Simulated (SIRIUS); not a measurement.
# ZrN (Fm-3m) in SIRIUS: convergence with lmax of the augmentation, part 2 of 2

SIRIUS 7.12.0. Earlier steps stand in the parts before.

## Step 8: With lmax of the augmentation 14

The input, sirius.json:

```json
{
  "control": {
    "processing_unit": "cpu",
    "std_evp_solver_name": "lapack",
    "gen_evp_solver_name": "lapack",
    "verbosity": 2,
    "print_forces": true,
    "ortho_rf": true,
    "use_second_variation": true,
    "rmt_max": 3.0,
    "num_bands_to_print": 18,
    "save_wf": true
  },
  "parameters": {
    "electronic_structure_method": "full_potential_lapwlo",
    "xc_functionals": ["XC_GGA_X_PBE_SOL", "XC_GGA_C_PBE_SOL"],
    "core_relativity": "dirac",
    "valence_relativity": "iora",
    "num_fv_states": 18,
    "smearing": "fermi_dirac",
    "smearing_width": 0.0018374661,
    "pw_cutoff": 23,
    "gk_cutoff": 4.38,
    "lmax_apw": 14,
    "lmax_rho": 8,
    "lmax_pot": 8,
    "num_mag_dims": 0,
    "auto_rmt": 0,
    "ngridk": [10, 10, 10],
    "shiftk": [0, 0, 0],
    "num_dft_iter": 80,
    "energy_tol": 1e-07,
    "density_tol": 1e-05,
    "use_symmetry": true
  },
  "settings": {"tol_ne": 1e-10},
  "iterative_solver": {"type": "exact"},
  "mixer": {"type": "anderson", "beta": 0.5, "max_history": 8},
  "unit_cell": {
    "lattice_vectors": [[0.0, 4.3463700866, 4.3463700866], [4.3463700866, 0.0, 4.3463700866], [4.3463700866, 4.3463700866, 0.0]],
    "atom_types": ["N", "Zr"],
    "atom_files": {"N": "N.json", "Zr": "Zr.json"},
    "atoms": {"N": [[0.0, 0.0, 0.0]], "Zr": [[0.5, 0.5, 0.5]]}
  }
}
```

The input, N.json:

```json
{
  "name": "nitrogen",
  "symbol": "N",
  "number": 7,
  "mass": 14.0067,
  "rmin": 1e-06,
  "rmt": 1.6,
  "nrmt": 800,
  "rinf": 13.03,
  "core": "1s",
  "valence": [
    {"basis": [{"enu": 0.24, "dme": 0, "n": 0, "auto": 0}, {"enu": 0.24, "dme": 1, "n": 0, "auto": 0}]},
    {"l": 0, "n": 1, "basis": [{"enu": 0.1848, "dme": 0, "n": 0, "auto": 0}]},
    {"l": 1, "n": 2, "basis": [{"enu": 0.34, "dme": 0, "n": 0, "auto": 0}]},
    {"l": 2, "n": 3, "basis": [{"enu": 0.34, "dme": 0, "n": 0, "auto": 0}]},
    {"l": 3, "n": 4, "basis": [{"enu": 0.34, "dme": 0, "n": 0, "auto": 0}]}
  ],
  "lo": [
    {
      "l": 0,
      "basis": [{"enu": 0.1848, "dme": 0, "n": 0, "auto": 0}, {"enu": 0.1848, "dme": 1, "n": 0, "auto": 0}]
    },
    {
      "l": 0,
      "basis": [{"enu": 0.1848, "dme": 1, "n": 0, "auto": 0}, {"enu": 0.1848, "dme": 2, "n": 0, "auto": 0}]
    },
    {
      "l": 0,
      "basis": [{"enu": 0.1848, "dme": 0, "n": 0, "auto": 0}, {"enu": 4.8722, "dme": 0, "n": 0, "auto": 0}]
    },
    {"l": 1, "basis": [{"enu": 0.34, "dme": 0, "n": 0, "auto": 0}, {"enu": 0.34, "dme": 1, "n": 0, "auto": 0}]},
    {"l": 1, "basis": [{"enu": 0.34, "dme": 1, "n": 0, "auto": 0}, {"enu": 0.34, "dme": 2, "n": 0, "auto": 0}]},
    {"l": 1, "basis": [{"enu": 0.34, "dme": 0, "n": 0, "auto": 0}, {"enu": 5.7306, "dme": 0, "n": 0, "auto": 0}]},
    {"l": 2, "basis": [{"enu": 0.34, "dme": 0, "n": 0, "auto": 0}, {"enu": 0.34, "dme": 1, "n": 0, "auto": 0}]},
    {"l": 2, "basis": [{"enu": 0.34, "dme": 1, "n": 0, "auto": 0}, {"enu": 0.34, "dme": 2, "n": 0, "auto": 0}]},
    {"l": 2, "basis": [{"enu": 0.34, "dme": 0, "n": 0, "auto": 0}, {"enu": 6.4337, "dme": 0, "n": 0, "auto": 0}]},
    {"l": 3, "basis": [{"enu": 0.34, "dme": 0, "n": 0, "auto": 0}, {"enu": 0.34, "dme": 1, "n": 0, "auto": 0}]}
  ],
  "free_atom": [... radial grid and density of the free atom, the start of the SCF ...]
}
```

The input, Zr.json:

```json
{
  "name": "zirconium",
  "symbol": "Zr",
  "number": 40,
  "mass": 91.224,
  "rmin": 1e-06,
  "rmt": 2.54,
  "nrmt": 800,
  "rinf": 17.42,
  "core": "1s2s2p3s3p3d",
  "valence": [
    {"basis": [{"enu": 0.24, "dme": 0, "n": 0, "auto": 0}, {"enu": 0.24, "dme": 1, "n": 0, "auto": 0}]},
    {"l": 0, "n": 1, "basis": [{"enu": 0.34, "dme": 0, "n": 0, "auto": 0}]},
    {"l": 1, "n": 2, "basis": [{"enu": 0.34, "dme": 0, "n": 0, "auto": 0}]},
    {"l": 2, "n": 3, "basis": [{"enu": 0.34, "dme": 0, "n": 0, "auto": 0}]},
    {"l": 3, "n": 4, "basis": [{"enu": 0.34, "dme": 0, "n": 0, "auto": 0}]}
  ],
  "lo": [
    {"l": 0, "basis": [{"enu": 0.34, "dme": 0, "n": 0, "auto": 0}, {"enu": 0.34, "dme": 1, "n": 0, "auto": 0}]},
    {
      "l": 0,
      "basis": [{"enu": -1.5212, "dme": 0, "n": 4, "auto": 1}, {"enu": -1.5212, "dme": 1, "n": 4, "auto": 1}]
    },
    {
      "l": 0,
      "basis": [{"enu": -1.5212, "dme": 1, "n": 4, "auto": 1}, {"enu": 0.34, "dme": 0, "n": 0, "auto": 0}]
    },
    {"l": 0, "basis": [{"enu": 0.34, "dme": 0, "n": 0, "auto": 0}, {"enu": 2.82, "dme": 0, "n": 0, "auto": 0}]},
    {"l": 1, "basis": [{"enu": 0.34, "dme": 0, "n": 0, "auto": 0}, {"enu": 0.34, "dme": 1, "n": 0, "auto": 0}]},
    {
      "l": 1,
      "basis": [{"enu": -0.7159, "dme": 0, "n": 4, "auto": 1}, {"enu": -0.7159, "dme": 1, "n": 4, "auto": 1}]
    },
    {
      "l": 1,
      "basis": [{"enu": -0.7159, "dme": 1, "n": 4, "auto": 1}, {"enu": 0.34, "dme": 0, "n": 0, "auto": 0}]
    },
    {"l": 1, "basis": [{"enu": 0.34, "dme": 0, "n": 0, "auto": 0}, {"enu": 3.192, "dme": 0, "n": 0, "auto": 0}]},
    {"l": 2, "basis": [{"enu": 0.34, "dme": 0, "n": 0, "auto": 0}, {"enu": 0.34, "dme": 1, "n": 0, "auto": 0}]},
    {"l": 2, "basis": [{"enu": 0.34, "dme": 1, "n": 0, "auto": 0}, {"enu": 0.34, "dme": 2, "n": 0, "auto": 0}]},
    {"l": 2, "basis": [{"enu": 0.34, "dme": 0, "n": 0, "auto": 0}, {"enu": 2.758, "dme": 0, "n": 0, "auto": 0}]},
    {"l": 3, "basis": [{"enu": 0.34, "dme": 0, "n": 0, "auto": 0}, {"enu": 0.34, "dme": 1, "n": 0, "auto": 0}]},
    {"l": 3, "basis": [{"enu": 0.34, "dme": 0, "n": 0, "auto": 0}, {"enu": 3.037, "dme": 0, "n": 0, "auto": 0}]}
  ],
  "free_atom": [... radial grid and density of the free atom, the start of the SCF ...]
}
```

The input, sirius_start.json:

```json
{
  "control": {
    "processing_unit": "cpu",
    "std_evp_solver_name": "lapack",
    "gen_evp_solver_name": "lapack",
    "verbosity": 1,
    "print_forces": false,
    "ortho_rf": true,
    "use_second_variation": true,
    "rmt_max": 3.0,
    "num_bands_to_print": 18,
    "save_wf": false
  },
  "parameters": {
    "electronic_structure_method": "full_potential_lapwlo",
    "xc_functionals": ["XC_LDA_X", "XC_LDA_C_PW"],
    "core_relativity": "dirac",
    "valence_relativity": "iora",
    "num_fv_states": 18,
    "smearing": "fermi_dirac",
    "smearing_width": 0.0055123983,
    "pw_cutoff": 23,
    "gk_cutoff": 3.5,
    "lmax_apw": 14,
    "lmax_rho": 8,
    "lmax_pot": 8,
    "num_mag_dims": 0,
    "auto_rmt": 0,
    "ngridk": [4, 4, 4],
    "shiftk": [0, 0, 0],
    "num_dft_iter": 30,
    "energy_tol": 0.01,
    "density_tol": 0.05,
    "use_symmetry": true
  },
  "settings": {"tol_ne": 1e-10},
  "iterative_solver": {"type": "exact"},
  "mixer": {"type": "anderson", "beta": 0.5, "max_history": 8},
  "unit_cell": {
    "lattice_vectors": [[0.0, 4.3463700866, 4.3463700866], [4.3463700866, 0.0, 4.3463700866], [4.3463700866, 4.3463700866, 0.0]],
    "atom_types": ["N", "Zr"],
    "atom_files": {"N": "N.json", "Zr": "Zr.json"},
    "atoms": {"N": [[0.0, 0.0, 0.0]], "Zr": [[0.5, 0.5, 0.5]]}
  }
}
```

Potentials or basis: all-electron FP-LAPW, apw+lo standard.

The run is started by

```
OMP_NUM_THREADS=1 sirius.scf --input=sirius_start.json --output=start.json
OMP_NUM_THREADS=1 sirius.scf --input=sirius.json --output=output.json --task=1
```

What it wrote:

```text
[info] SIRIUS version : 7.12.0
[info] number of MPI ranks           : 1
[info] MPI grid                      : 1 1
[info] maximum number of OMP threads : 1
[fft] FFT context for density and potential
[fft] =====================================
[fft]   plane wave cutoff                     : 23
[fft]   grid size                             : 48 48 48   total : 110592
[fft]   grid limits                           : -23 24   -23 24   -23 24
[fft]   number of G-vectors within the cutoff : 33823
[fft]   number of G-shells                    : 911
[fft] FFT context for coarse grid
[fft] =====================================
[fft]   plane wave cutoff                     : 8.76
[fft]   grid size                             : 20 20 20   total : 8000
[fft]   grid limits                           : -9 10   -9 10   -9 10
[fft]   number of G-vectors within the cutoff : 1837
[fft]   number of G-shells                    : 72
[unit cell] lattice vectors
[unit cell]   a1 :       0.0000000000      4.3463700866      4.3463700866
[unit cell]   a2 :       4.3463700866      0.0000000000      4.3463700866
[unit cell]   a3 :       4.3463700866      4.3463700866      0.0000000000
[unit cell] reciprocal lattice vectors
[unit cell]   b1 :      -0.7228083645      0.7228083645      0.7228083645
[unit cell]   b2 :       0.7228083645     -0.7228083645      0.7228083645
[unit cell]   b3 :       0.7228083645      0.7228083645     -0.7228083645
[unit cell] unit cell volume :       164.21397159 [a.u.^3]
[unit cell] 1/sqrt(omega)    :         0.07803599
[unit cell] MT volume        :        85.79925785 (52.25%)
[unit cell] IT volume        :        78.41471374 (47.75%)
[unit cell] number of atom types : 2
[unit cell] type id : 0 symbol :  N mt_radius :   1.600000 num_atoms : 1
[unit cell] type id : 1 symbol : Zr mt_radius :   2.540000 num_atoms : 1
[unit cell] total number of atoms : 2
[unit cell] number of symmetry classes : 2
[unit cell] atom id  type id  class id             position                      vector_field
[unit cell] ------------------------------------------------------------------------------------------
[unit cell]      0        0        0      0.00000   0.00000   0.00000      0.00000   0.00000   0.00000
[unit cell]      1        1        1      0.50000   0.50000   0.50000      0.00000   0.00000   0.00000
[unit cell] atom id         position (Cartesian, a.u.)
[unit cell] ---------------------------------------------
[unit cell]      0       0.000000    0.000000    0.000000
[unit cell]      1       4.346370    4.346370    4.346370
[unit cell] class id : 0 atom id : 0
[unit cell] class id : 1 atom id : 1
[... 362 lines left out ...]
[diagonalize] ik:   44   -1.363822   -0.577890   -0.567772   -0.559934   -0.101320    0.236078    0.268466    0.276055    0.451150    0.531214    0.599879    0.611960    0.681328    0.811188    0.865482    0.908804    1.012653    1.118483
[diagonalize] ik:   45   -1.363561   -0.575839   -0.570599   -0.561437   -0.101625    0.238335    0.271281    0.272443    0.486010    0.489796    0.606542    0.623972    0.670896    0.852131    0.860340    0.893455    1.003103    1.128017
[diagonalize] ik:   46   -1.363406   -0.575574   -0.569235   -0.563983   -0.107247    0.255641    0.273650    0.276103    0.447278    0.522259    0.613832    0.613919    0.659909    0.847889    0.849516    0.914755    1.016649    1.113710
[generate_core_charge_density] atom class : 0
[generate_core_charge_density]   n,l,k : 1 0 1  energy :         -13.36842028
[generate_core_charge_density] atom class : 1
[generate_core_charge_density]   n,l,k : 1 0 1  energy :        -653.71536069
[generate_core_charge_density]   n,l,k : 2 0 1  energy :         -90.01823637
[generate_core_charge_density]   n,l,k : 2 1 1  energy :         -82.36482189
[generate_core_charge_density]   n,l,k : 2 1 2  energy :         -79.21268614
[generate_core_charge_density]   n,l,k : 3 0 1  energy :         -14.20855109
[generate_core_charge_density]   n,l,k : 3 1 1  energy :         -11.36023378
[generate_core_charge_density]   n,l,k : 3 1 2  energy :         -10.85808071
[generate_core_charge_density]   n,l,k : 3 2 2  energy :          -5.83203332
[generate_core_charge_density]   n,l,k : 3 2 3  energy :          -5.74026141
[... 21 lines left out ...]
[find] valence_eval_sum               :      -4.19383116
[find] core_eval_sum                  :   -2147.81073393
[find] kinetic energy                 :    3770.94790894
[find] enuc                           :   -4420.45154573
[find] <rho|V^{XC}>                   :    -156.22982961
[find] <rho|E^{XC}>                   :    -119.02193398
[find] <mag|B^{XC}>                   :       0.00000000
[find] <rho|V^{H}>                    :   -5766.72264442
[find] smearing (-TS)                 :      -0.00023042
[find] SCF correction                 :       0.00000988
[find] Total energy                   :   -3651.88688309 (Ha),   -7303.77376618 (Ry)
[find] Free energy (E-TS)             :   -3651.88711351 (Ha),   -7303.77422702 (Ry)
[find] band gap (eV)                  :       0.00000000
[find] Efermi                         :       0.45775316
[find] iteration : 6, RMS (target) : 3.6667e-06 (1.0000e-05) , energy difference (target) : 1.5896e-08 (1.0000e-07)
[find] converged after 7 SCF iterations!
[find] Charges and magnetic moments
[find] --------------------------------------------------------------------------------
[find] atom      charge    core leakage
[find] --------------------------------------------------------------------------------
[find]    0    5.934977    1.627971e-06
[find]    1   37.999211    4.481068e-06
[find] total core leakage    : 6.10903873e-06
[find] interstitial charge   : 3.065805
[find] total charge          : 46.999992
[find] Energy
[find] --------------------------------------------------------------------------------
[find] valence_eval_sum               :      -4.19383116
[find] core_eval_sum                  :   -2147.81073393
[find] kinetic energy                 :    3770.94790894
[find] enuc                           :   -4420.45154573
[find] <rho|V^{XC}>                   :    -156.22982961
[find] <rho|E^{XC}>                   :    -119.02193398
[find] <mag|B^{XC}>                   :       0.00000000
[find] <rho|V^{H}>                    :   -5766.72264442
[find] smearing (-TS)                 :      -0.00023042
[find] SCF correction                 :       0.00000988
[find] Total energy                   :   -3651.88688309 (Ha),   -7303.77376618 (Ry)
[find] Free energy (E-TS)             :   -3651.88711351 (Ha),   -7303.77422702 (Ry)
[find] band gap (eV)                  :       0.00000000
[find] Efermi                         :       0.45775316
[ground_state]
[ground_state] ==== total Forces in Ha/bohr =====
[ground_state] atom:    0, force:       0.0000000      0.0000000      0.0000000
[ground_state] atom:    1, force:       0.0000000      0.0000000      0.0000000
[ground_state] ==== contribution from density =====
[ground_state] atom:    0, force:       0.0000000      0.0000000      0.0000000
[ground_state] atom:    1, force:       0.0000000      0.0000000      0.0000000
[ground_state] ==== contribution from Hartree potential =====
[ground_state] atom:    0, force:       0.0000000      0.0000000      0.0000000
[ground_state] atom:    1, force:       0.0000000      0.0000000      0.0000000
[ground_state] ==== contribution from IBS =====
[ground_state] atom:    0, force:       0.0000000      0.0000000      0.0000000
[ground_state] atom:    1, force:       0.0000000      0.0000000      0.0000000
```

What came out:

```yaml
Free_energy: -99372.9108 eV
Band_gap_on_the_k_mesh: none (metal or under the smearing width)
All_electrons_inside_the_program's_atomic_spheres: Zr 38.00; N 5.93 (radii N 1.6, Zr 2.54 bohr)
```

## Step 9: Result

| lmax of the augmentation | energy less the tightest run, at zero smearing (meV/atom) | SCF cycles |
| --- | --- | --- |
| 4 | -775.69 | 7 |
| 5 | -272.98 | 7 |
| 6 | -98.98 | 7 |
| 8 | -12.44 | 7 |
| 10 | -2.43 | 7 |
| 12 | -0.25 | 7 |
| 14 | 0.00 | 7 |

Against the tightest run, the energy stays within 1 meV/atom from 12 on. The tightest run that finished is the yardstick and may itself not be fully converged.
